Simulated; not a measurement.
The cell is the one relaxed in the Materials Project (mp-215), not relaxed further here; entries there can be hypothetical.

An input for YSb and the output that it gave: DFT, PBE, PAW with the program's default frozen-core files, scalar-relativistic.

```yaml
crystal:
  lattice:
    - [0.0, 3.1057886241, 3.1057886241]
    - [3.1057886241, 0.0, 3.1057886241]
    - [3.1057886241, 3.1057886241, 0.0]
  atoms:
    - { symbol: "Y", position: [0.5, 0.5, 0.5] }
    - { symbol: Sb, position: [0.0, 0.0, 0.0] }
kpoints:
  mp_grid: { grid: [10, 10, 10] }
  band_path:
    path:
      - [0.0, 0.0, 0.0]
      - [0.5, 0.0, 0.5]
      - [0.625, 0.25, 0.625]
      - [0.375, 0.375, 0.75]
      - [0.0, 0.0, 0.0]
      - [0.5, 0.5, 0.5]
      - [0.5, 0.25, 0.75]
      - [0.5, 0.0, 0.5]
    npoints: 8
scf:
  occupations: { method: fermi_dirac, width: 0.05 }
hamiltonian:
  xc: pbe
  pseudopotentials: { kind: paw }
output:
  forces: true
  stress: true
  eigenvalues: true
  efg: { contact_densities: true }
  populations: true
  bader: true
  dos: { projected: true, de: 0.2, e_range: [-14, 8] }
```

Output:

```
Y, Sb: output.efg is read without spin–orbit coupling, which moves field gradients at and beside such atoms by some per cent and up to a factor of two; PAW files take it under magnetization.noncollinear and magnetization.spin_orbit
Engine: dft
Pseudopotentials: kind: paw
Pseudopotential: Y, paw, valence charge 11, recommended cutoff 420 eV (normal)
Pseudopotential: Sb, paw, valence charge 15, recommended cutoff 420 eV (normal)
Functional definition: PBE
  parameter kappa = 0.804
  parameter beta = 0.06672455060314922
  exchange = pbe_x(kappa = kappa, mu = beta*pi^2/3)
  correlation = pbe_c(beta = beta)
Crystal: 2 atoms, lattice volume = 59.916 Å³
Basis set: ecut = 420 eV, 1211 PW (Γ), exchange–correlation on 60×60×60 points (8 copies of the dense FFT grid, shifted against one another)
Bands: 17, of which v1, the nominal top of the filled ones, is band 13 counted from 1 (12 counted from 0)
Symmetry: 48 space group operations
Space group: Fm-3m (ITA 225), of the structure as read, at distance tolerance 3.9e-5 Å
k-points: 47 of 1000
Non-local potential: Y, projectors of the file, l = 0: 3, l = 1: 2, l = 2: 2, l = 3: 1
Non-local potential: Sb, projectors of the file, l = 0: 2, l = 1: 2, l = 2: 2, l = 3: 2
PAW form: soft (Blöchl's): semilocal exchange-correlation on the pseudo side does not see the compensation charge
PAW one-centre angular grid: Y, 590 points (default); XC on 64 Gauss nodes
PAW one-centre angular grid: Sb, 590 points (default); XC on 64 Gauss nodes
Initial density: superposition of atomic densities (neutral atoms: chi_scale 0, normalization atom), corrected by the library's trained network
Initial wavefunctions: pseudopotential atomic-orbital guess
Functional: x = pbe(κ = 0.804, μ = 0.2195149727645171), c = pbe(β = 0.06672455060314922)
SCF iter   1: F=—  HF=-10335.521286 eV  |F-HF|=—  |Δ(HF+E_count)|=         —  Δρ=1.12e-3  dr2=7.83e-4  ethr=1.77e-3  ⟨swp⟩=6.0  Hψ=4040  notcnv=0
preconditioner: auto → Kerker (q_TF=auto, 2.374 Å⁻¹)  [metal: Δε(μ)=0.067 eV  Ē_g=6.374 eV  σ=0.050 eV  W_gap=0.32  n_scr=14 (ndim 8)  ℏωp=13.6 eV  f_vac=0.000  D(μ)=0.44/eV (n_scr^D=0)]
SCF iter   2: F=—  HF=-10335.520433 eV  |F-HF|=—  |Δ(HF+E_count)|=   8.54e-4  Δρ=5.58e-4  dr2=1.49e-4  ethr=3.01e-6  ⟨swp⟩=2.3  Hψ=1847  notcnv=0
SCF iter   3: F=—  HF=-10335.520478 eV  |F-HF|=—  |Δ(HF+E_count)|=   4.48e-5  Δρ=2.93e-4  dr2=4.64e-5  ethr=5.74e-7  ⟨swp⟩=2.8  Hψ=1410  notcnv=0
SCF iter   4: F=—  HF=-10335.520502 eV  |F-HF|=—  |Δ(HF+E_count)|=   2.41e-5  Δρ=6.91e-5  dr2=3.19e-6  ethr=1.79e-7  ⟨swp⟩=2.0  Hψ=1122  notcnv=0
SCF iter   5: F=—  HF=-10335.520502 eV  |F-HF|=—  |Δ(HF+E_count)|=   5.41e-8  Δρ=1.64e-5  dr2=2.10e-7  ethr=1.23e-8  ⟨swp⟩=2.7  Hψ=1374  notcnv=0
SCF iter   6: F=-10335.520502 eV  HF=-10335.520502 eV  |F-HF|=3.81e-9  |Δ(HF+E_count)|=   5.10e-9  Δρ=4.17e-6  dr2=1.01e-8  ethr=3.85e-10  ⟨swp⟩=5.4  Hψ=2887  notcnv=0
SCF 1 converged in 6 iterations: F = -10335.520502 eV  dr2 = 1.01e-8
  greatest PAW one-centre occupation: 0.995 electrons in one spin orbital (limit 2), on the Sb atom at site 1 (counted from 0), in its partial waves of l = 2
NSCF: frozen V_eff on 57 k-points
SCF converged after 6 iterations
Free energy (F): -10335.520502 eV
Harris-Foulkes:  -10335.520502 eV  (|F-HF|=3.81e-9)
Internal energy: -10335.517114 eV  (E = F + TS)
E sigma→0 (E₀):  -10335.518808 eV
Entropy (-TS):   -0.003388 eV (-1.694 meV/atom)
Fermi energy:    9.959687 eV
--- Per-component energies (eV) ---
  E_band       = -275.216148
  E_kinetic    = 512.839635
  E_local      = -2227.894494  (includes V_loc(G=0)·N_el)
  E_nonlocal   = 412.966496
  E_hartree    = 937.109754
  E_xc         = -312.565863
  E_vxc        = -296.500258  (∫ρ·V_xc dr)
  E_paw        = -7402.399183  (= ΣΔE_a)
  E_vpaw       = -550.849878  (= ΣTr[D̂ρ^β])
  E_aug_tail   = 0.000002  (compensation charges beyond the density's cutoff)
  E_ewald      = -2255.573460
  E_smearing   = -0.003388  (= −TS)
  E_closure    = 0.000000  (closes the sum)
  Σ components = -10335.520502   (vs F -10335.520502, Δ=0.00e0)
--- Forces (eV/Å), atoms counted from 1 ---
  atom   1  Y      0.00000000     0.00000000    -0.00000000
  atom   2  Sb    -0.00000000     0.00000000    -0.00000000
  max |Σ_I F_I| component: 2.20e-29 eV/Å
--- Stress (GPa, compression-positive) ---
       -0.210405      -0.000000       0.000000
        0.000000      -0.210405      -0.000000
        0.000000       0.000000      -0.210405
  P = ⅓ Tr σ = -0.2104 GPa (-2.104 kbar)
--- PAW observables at the nuclei: V_zz in 10²¹ V/m², potentials from the cell's mean, atoms counted from 1 ---
  atom   1  Y  V_zz =    -0.000000   η = 0.0000   by run symmetry: forbidden
            electrostatic potential = -5715.161758 V   contact ρ = 443888.693860 e/Å³
  atom   2  Sb V_zz =    -0.000000   η = 0.0000   by run symmetry: forbidden
            electrostatic potential = -8410.505908 V   contact ρ = 1350052.599953 e/Å³
--- Band table (eV; the first three rows and the last of 47) ---
  k-point 0: bands = ["-33.0305", "-18.0874", "-18.0874", "-18.0558", "-18.0558", "-18.0558", "-12.9899", "-12.9899", "-12.9899", "0.0872", "10.6014", "10.6014", "10.6014", "10.9961", "10.9961", "10.9961", "11.5673"]
  k-point 1: bands = ["-33.0300", "-18.0880", "-18.0880", "-18.0558", "-18.0556", "-18.0556", "-12.9990", "-12.9891", "-12.9891", "0.1892", "9.5839", "9.9425", "9.9425", "11.1773", "11.1773", "11.3938", "12.3151"]
  k-point 2: bands = ["-33.0289", "-18.0896", "-18.0896", "-18.0556", "-18.0549", "-18.0549", "-13.0228", "-12.9871", "-12.9871", "0.4780", "8.2304", "9.1794", "9.1794", "11.5022", "11.5022", "11.5960", "13.5308"]
  k-point 46: bands = ["-33.0247", "-18.0900", "-18.0852", "-18.0552", "-18.0530", "-18.0505", "-13.0505", "-13.0365", "-13.0143", "1.4049", "7.3188", "7.7437", "7.7849", "11.6482", "12.6103", "12.6872", "13.4132"]
--- Löwdin populations: 2 sites ---
  site symbol       q [e]
     0      Y     10.5482
     1     Sb     15.4025
  spilling = 0.001896 (of n_electrons = 26.000000)
--- Bader charges: 2 sites ---
  site symbol  charge [e]  shift [e]
     0      Y      1.6312     0.0000
     1     Sb     -1.6312     0.0000
  estimated error of the sums over rays = 4.6e-4 e
```

The run behind this (2 atoms in its input) took 13 s on one thread (processor not recorded). The program was a development build.
